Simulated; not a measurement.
LiBH₄: field gradients against cell size

Reference cell: a structure deposited in the COD, its atoms then relaxed with PBE in this cell.

Space group Ama2 (No. 40); a = 6.4494, b = 5.3070, c = 5.2919 Å.

| site | Wyckoff | site symmetry | x | y | z |
| --- | --- | --- | --- | --- | --- |
| Li | 4a | ..2 | 0.0000 | 0.0000 | 0.9983 |
| B | 4b | m.. | 0.2500 | 0.2335 | 0.2509 |
| H5 | 4b | m.. | 0.2500 | 0.2791 | 0.4747 |
| H7 | 8c | 1 | 0.0966 | 0.8229 | 0.6485 |
| H11 | 4b | m.. | 0.2500 | 0.0055 | 0.2452 |

One atom of each set is listed; the run and its k-mesh use a cell of 12 atoms with edges of 6.45, 3.75, 3.75 Å.

Method: Kohn–Sham DFT, PBE, plane waves and PAW, scalar-relativistic, 420 eV cutoff, Γ-centred 5×7×7 k-points, Fermi–Dirac smearing 0.02 eV.

The cell is scaled uniformly, and the ions keep their fractional positions. The k-mesh differs between the runs (5×8×8 at 0.95, 5×7×7 at 1.00, 5×7×7 at 1.01, 5×7×7 at 1.02), which moves gradients too. Sites with gradients under 0.05 are left out.

```
V/V₀   B V_zz (η)  H5 V_zz (η)  H7 V_zz (η)  H11 V_zz (η)
0.95  0.26 (0.67)  2.01 (0.11)  1.87 (0.14)   2.00 (0.07)
1.00  0.25 (0.71)  1.83 (0.12)  1.70 (0.14)   1.82 (0.07)
1.01  0.25 (0.72)  1.79 (0.12)  1.66 (0.14)   1.79 (0.07)
1.02            ?            ?            ?             ?
```

Q: Fill in the row for V/V₀ = 1.02 (V_zz in 10²¹ V/m²).

A: B: 0.25 (0.73), H5: 1.76 (0.12), H7: 1.63 (0.14), H11: 1.75 (0.07). Worked for H5: a power law through the other 3 rows, |V_zz| = 1.82 × (V/V₀)^-1.87, gives 1.76 at V/V₀ = 1.02, against 1.76 from the run (+0.0 %). Logarithmic slopes d ln|V_zz|/d ln V over the series: B -0.6, H5 -1.9, H7 -1.9, H11 -1.9. Point charges on a uniformly scaled lattice would give −1; charge that moves in the bonds makes the difference.

The atoms aren't relaxed in the scaled cells (forces up to 0.40 eV/Å): every bond scales with the cell, where a real crystal would keep its stiff bonds nearly fixed.

The lattice is static: at room temperature BH₄ may turn and average the couplings of its hydrogen.

Time and hardware: 4 timed runs behind this (inputs of 12 atoms) needed 12 to 26 s of wall time each, on one thread of Arm Neoverse V2. Launch command: `dft run input.yaml --threads 1 --pin off --max-ram 2560MiB --backend cpu --events-out ev --progress --plain --runs-dir out`. The hosts were shared with other jobs. The program was a development build.
